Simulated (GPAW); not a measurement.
# CsPbCl3 (Pm-3m) in GPAW: a series of runs, part 2 of 2

GPAW 26.7.0. Earlier steps stand in the parts before.

## Step 3: Relaxation of cell and atoms, PBEsol+D3

File run.py:

```python
from ase import Atoms
from ase.calculators.mixing import SumCalculator
from ase.filters import FrechetCellFilter
from ase.io import write
from ase.optimize import BFGS
from dftd3.ase import DFTD3
from gpaw import GPAW, PW, setup_paths

setup_paths.insert(0, '.')

atoms = Atoms(['Pb', 'Cs', 'Cl', 'Cl', 'Cl'],
              cell=[[5.605, 0.0, 0.0],
                    [0.0, 5.605, 0.0],
                    [0.0, 0.0, 5.605]],
              scaled_positions=[[0.5, 0.5, 0.5],
                                [0.0, 0.0, 0.0],
                                [0.5, 0.0, 0.5],
                                [0.0, 0.5, 0.5],
                                [0.5, 0.5, 0.0]],
              pbc=True)

calc = GPAW(mode=PW(600),
            xc='PBEsol',
            kpts={'size': (5, 5, 5), 'gamma': True},
            occupations={'name': 'fermi-dirac', 'width': 0.05},
            nbands=37,
            convergence={'density': 1e-05, 'forces': 0.0001},
            maxiter=150,
            txt='gpaw.txt')
atoms.calc = SumCalculator([calc, DFTD3(method='pbesol', damping='d3zero')])
opt = BFGS(FrechetCellFilter(atoms), trajectory='relax.traj', logfile='-')
done = opt.run(fmax=0.02, steps=60)
calc.write('gs.gpw')
write('result.traj', atoms)
print('Converged:', done)
print('Cell:', atoms.cell.cellpar().round(4))
print('Volume:', round(atoms.get_volume(), 4))
print(atoms.get_scaled_positions().round(5))
```

Potentials or basis: PAW data sets generated in the run's folder for this functional, pw.

Launch:

```
$ gpaw-setup -f PBEsol Cl Cs Pb
$ OMP_NUM_THREADS=1 python run.py
```

Hardware: 1 thread of Intel Xeon at 2.50GHz (Skylake/Cascade Lake), shared host.

It converged, with:

- Free energy: -19.3900 eV
- Relaxed volume: 34.52 Å³/atom
- Relaxed cell: a = 5.568 Å, b = 5.568 Å, c = 5.568 Å, α = 90.00°, β = 90.00°, γ = 90.00°
- Space group after relaxing (to 0.05 Å): Pm-3m (No. 221)
- Energy gained by relaxing: 0.9 meV/atom
- Ionic steps: 3
- Pressure after relaxing: 0.0 GPa
- Band gap on the k mesh: 2.76 eV, direct
- Dispersion energy per atom: -0.174 eV

The path:
| step | energy change (eV) | largest force (eV/Å) | pressure (GPa) | volume (Å³) |
| --- | --- | --- | --- | --- |
| 1 | 0.0000 | 0.0000 | -0.54 | 176.09 |
| 2 | -0.0005 | 0.0000 | -0.51 | 175.91 |
| 3 | -0.0045 | 0.0000 | 0.01 | 172.60 |

Final structure:
```xyz
5
Lattice="5.5678 0.0000 0.0000 0.0000 5.5678 0.0000 0.0000 0.0000 5.5678" Properties=species:S:1:pos:R:3 pbc="T T T"
Pb    2.7839    2.7839    2.7839
Cs    0.0000    0.0000    0.0000
Cl    2.7839    0.0000    2.7839
Cl    0.0000    2.7839    2.7839
Cl    2.7839    2.7839    0.0000
```

Levels at points of the mesh, in eV from the valence-band top:
```tsv
k point	band 19	band 20	band 21	band 22	band 23	band 24	band 25	band 26
(0.00, 0.00, 0.00)	-2.18	-2.06	-2.06	-2.06	3.73	4.68	4.68	5.58
```

Caveat: the real-space grid changes only in steps as the cell moves; spin-orbit coupling is left out, which as a rule narrows the gap of such compounds by several tenths of an eV; an odd mesh through Γ misses points on the zone boundary, where band edges often lie.

## Step 4: Relaxation of cell and atoms, PBEsol+D3(BJ)

Edit run.py of step 3 so:

```diff
@@ -29,3 +29,3 @@
             txt='gpaw.txt')
-atoms.calc = SumCalculator([calc, DFTD3(method='pbesol', damping='d3zero')])
+atoms.calc = SumCalculator([calc, DFTD3(method='pbesol', damping='d3bj')])
 opt = BFGS(FrechetCellFilter(atoms), trajectory='relax.traj', logfile='-')
```

Potentials or basis: PAW data sets generated in the run's folder for this functional, pw.

Launch:

```
$ gpaw-setup -f PBEsol Cl Cs Pb
$ OMP_NUM_THREADS=1 python run.py
```

gpaw.txt:

```text
__  _  _
 | _ |_)|_||  |
 |__||  | ||/\| - 26.7.0

Input parameters:
  mode=PW(ecut=600.0),
  convergence={'density': 1e-05, 'forces': 0.0001},
  kpts=MonkhorstPack(size=(5, 5, 5), gamma=True),
  maxiter=150,
  nbands=37,
  occupations=Occupations(name='fermi-dirac', width=0.05),
  xc=XC(name='PBEsol')

Diagonalizing LCAO Hamiltonian
Converting LCAO to pw mode
    .-------------.
   /|             |
  / |             |
 *  |             |
 |  |             |
 | Cl    Pb       |
 |  |   Cl        |
 |  .-------------.
 | /     Cl      /
 |/             /
 Cs------------*

[... 608 lines left out ...]

Interpolating wave functions to new cell

         Cl     Pb
              Cl

                Cl
       Cs

Atoms  # Å, Bohr magnetons
|   | symbol |         x |        y |         z |    initial magnetic moments |
|---|--------|-----------|----------|-----------|-----------------------------|
| 0 |     Pb |  2.770448 | 2.770448 |  2.770448 | ( 0.0000,  0.0000,  0.0000) |
| 1 |     Cs | -0.000000 | 0.000000 | -0.000000 | ( 0.0000,  0.0000,  0.0000) |
| 2 |     Cl |  2.770448 | 0.000000 |  2.770448 | ( 0.0000,  0.0000,  0.0000) |
| 3 |     Cl | -0.000000 | 2.770448 |  2.770448 | ( 0.0000,  0.0000,  0.0000) |
| 4 |     Cl |  2.770448 | 2.770448 |  0.000000 | ( 0.0000,  0.0000,  0.0000) |

Unit cell  # Å
| periodic |         x |         y |        z |  lengths |    angles |
|----------|-----------|-----------|----------|----------|-----------|
|      yes |  5.540896 | -0.000000 | 0.000000 | 5.540896 | 90.000000 |
|      yes | -0.000000 |  5.540896 | 0.000000 | 5.540896 | 90.000000 |
|      yes |  0.000000 |  0.000000 | 5.540896 | 5.540896 | 90.000000 |

Number of symmetries: 48
Symmetry operations  # r_c * U_cc + t_c -> r_c
|    | kind |            matrix            |
|----|------|------------------------------|
|  0 |  E   |  1, 0, 0,  0, 1, 0,  0, 0, 1 |
|  1 |  σ   |  1, 0, 0,  0, 1, 0,  0, 0,-1 |
|  2 |  σ   |  1, 0, 0,  0, 0, 1,  0, 1, 0 |
|  3 |  C4  |  1, 0, 0,  0, 0, 1,  0,-1, 0 |
|  4 |  C4  |  1, 0, 0,  0, 0,-1,  0, 1, 0 |
|  5 |  σ   |  1, 0, 0,  0, 0,-1,  0,-1, 0 |
|  6 |  σ   |  1, 0, 0,  0,-1, 0,  0, 0, 1 |
|  7 |  C2  |  1, 0, 0,  0,-1, 0,  0, 0,-1 |
|  8 |  σ   |  0, 1, 0,  1, 0, 0,  0, 0, 1 |
[... 263 lines left out ...]
Forces  # eV/Ang
|        x |        y |        z |
|----------|----------|----------|
|  0.00000 |  0.00000 | -0.00000 |  # Pb   0
|  0.00000 |  0.00000 | -0.00000 |  # Cs   1
| -0.00000 |  0.00000 |  0.00000 |  # Cl   2
|  0.00000 |  0.00000 | -0.00000 |  # Cl   3
|  0.00000 | -0.00000 |  0.00000 |  # Cl   4

# Writing to gs.gpw (mode='')
```

stdout:

```text
Step          Energy          fmax
BFGS:    0      -19.469148        0.184716
BFGS:    1      -19.470497        0.176242
BFGS:    2      -19.482252        0.007949
Converged: True
Cell: [ 5.5409  5.5409  5.5409 90.     90.     90.    ]
Volume: 170.1139
[[0.5 0.5 0.5]
 [0.  0.  0. ]
 [0.5 0.  0.5]
 [0.  0.5 0.5]
 [0.5 0.5 0. ]]
```

Hardware: 1 thread of Intel Xeon at 2.50GHz (Skylake/Cascade Lake), shared host.

What came out:

| Quantity | Value |
| --- | --- |
| Free energy | -19.4823 eV |
| Relaxed volume | 34.02 Å³/atom |
| Relaxed cell | a = 5.541 Å, b = 5.541 Å, c = 5.541 Å, α = 90.00°, β = 90.00°, γ = 90.00° |
| Space group after relaxing (to 0.05 Å) | Pm-3m (No. 221) |
| Energy gained by relaxing | 2.6 meV/atom |
| Ionic steps | 3 |
| Pressure after relaxing | 0.0 GPa |
| Band gap on the k mesh | 2.72 eV, direct |
| Dispersion energy per atom | -0.195 eV |

The path:
| step | energy change (eV) | largest force (eV/Å) | pressure (GPa) | volume (Å³) |
| --- | --- | --- | --- | --- |
| 1 | 0.0000 | 0.0000 | -0.84 | 176.09 |
| 2 | -0.0013 | 0.0000 | -0.80 | 175.81 |
| 3 | -0.0131 | 0.0000 | 0.04 | 170.11 |

Final structure:
```
Pb Cs Cl
1.0
     5.54090    0.00000    0.00000
     0.00000    5.54090    0.00000
     0.00000    0.00000    5.54090
Pb Cs Cl
1 1 3
Direct
  0.50000 0.50000 0.50000
  0.00000 0.00000 0.00000
  0.50000 0.00000 0.50000
  0.00000 0.50000 0.50000
  0.50000 0.50000 0.00000
```

Levels at points of the mesh, in eV from the valence-band top:
```csv
k point,band 19,band 20,band 21,band 22,band 23,band 24,band 25,band 26
"(0.00, 0.00, 0.00)",-2.28,-2.15,-2.15,-2.15,3.67,4.58,4.58,5.50
```

Caveat: the real-space grid changes only in steps as the cell moves; spin-orbit coupling is left out, which as a rule narrows the gap of such compounds by several tenths of an eV; an odd mesh through Γ misses points on the zone boundary, where band edges often lie.

## Step 5: The runs side by side

```tsv
level	gap on the mesh (eV)	pressure (GPa)	relaxed volume (Å³/atom)
PBEsol	2.81	0.0	-
PBEsol+D3	2.76	0.0	34.52
PBEsol+D3(BJ)	2.72	0.0	34.02
```

Alike in all rows: task relaxation of cell and atoms; potentials or basis PAW data sets generated in the run's folder for this functional, pw; no spin polarisation; cell relaxed; k mesh 5 × 5 × 5; cutoff (eV) 600; smearing fermi-dirac 0.05 eV.

Caveats: the real-space grid changes only in steps as the cell moves; spin-orbit coupling is left out, which as a rule narrows the gap of such compounds by several tenths of an eV; an odd mesh through Γ misses points on the zone boundary, where band edges often lie; the relaxation stopped at its first step, so nothing moved (some runs).

Absolute energies hang on the potentials; compare differences alone.
